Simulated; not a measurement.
Relaxing KGa₃

Computed with DFT PBE, scalar-relativistic, plane waves, PAW. Cutoff 420 eV, Γ-centred k mesh, Gaussian smearing, no spin polarisation in the final step.

The start is a database structure of KGa₃, space group I-4m2 (No. 119).

```
K Ga
1.0
    -3.13900    3.13900    7.39950
     3.13900   -3.13900    7.39950
     3.13900    3.13900   -7.39950
K Ga
3 9
Direct
  0.87250 0.37250 0.50000
  0.62750 0.12750 0.50000
  0.00000 0.00000 0.00000
  0.39310 0.69850 0.30540
  0.30150 0.60690 0.69460
  0.39310 0.08770 0.69460
  0.91230 0.60690 0.30540
  0.22170 0.42800 0.20630
  0.57200 0.77830 0.79370
  0.22170 0.01540 0.79370
  0.98460 0.77830 0.20630
  0.50000 0.50000 0.00000
```

Steps on the 6×6×6 mesh (12 atoms). 4 of 5 steps are shown, and the free energy counts from the last. Trial steps that were taken back and renewals of the plane-wave basis can be among the rows.

```tsv
step	ΔF (meV/atom)	V (Å³/atom)	P (GPa)	largest force component (eV/Å)
1	3.0	24.30	1.17	0.047
2	0.5	24.81	0.40	0.037
3	0.1	25.12	0.02	0.016
5	0.0	25.14	-0.01	0.005
```

A final relaxation ran on a 8×8×8 mesh. The relaxed crystal, I-4m2 (No. 119):

```
K Ga
1.0
    -3.17554    3.17554    7.47338
     3.17554   -3.17554    7.47338
     3.17554    3.17554   -7.47338
K Ga
3 9
Direct
  0.87368 0.37368 0.50000
  0.62632 0.12632 0.50000
  0.00000 0.00000 0.00000
  0.39293 0.69891 0.30598
  0.30109 0.60707 0.69402
  0.39293 0.08696 0.69402
  0.91304 0.60707 0.30598
  0.22192 0.42821 0.20629
  0.57179 0.77808 0.79371
  0.22192 0.01562 0.79371
  0.98438 0.77808 0.20629
  0.50000 0.50000 0.00000
```

* Volume per atom: 25.12 Å³
* Density: 4.10 g/cm³
* Energy over the elements: -0.171 eV/atom
* Gap on the 8×8×8 mesh: 0.24 eV

Formation energies are uncorrected and refer to the elements' standard structures at the same level.

The final run used a 8×8×8 mesh on its 12-atom cell and 0.02 eV smearing.

A structure relaxed within its symmetry needn't be a true minimum.

Cost: 3 runs of about 25 core-minutes in all, on Intel Xeon Platinum 8259CL (Skylake/Cascade Lake) (shared hosts).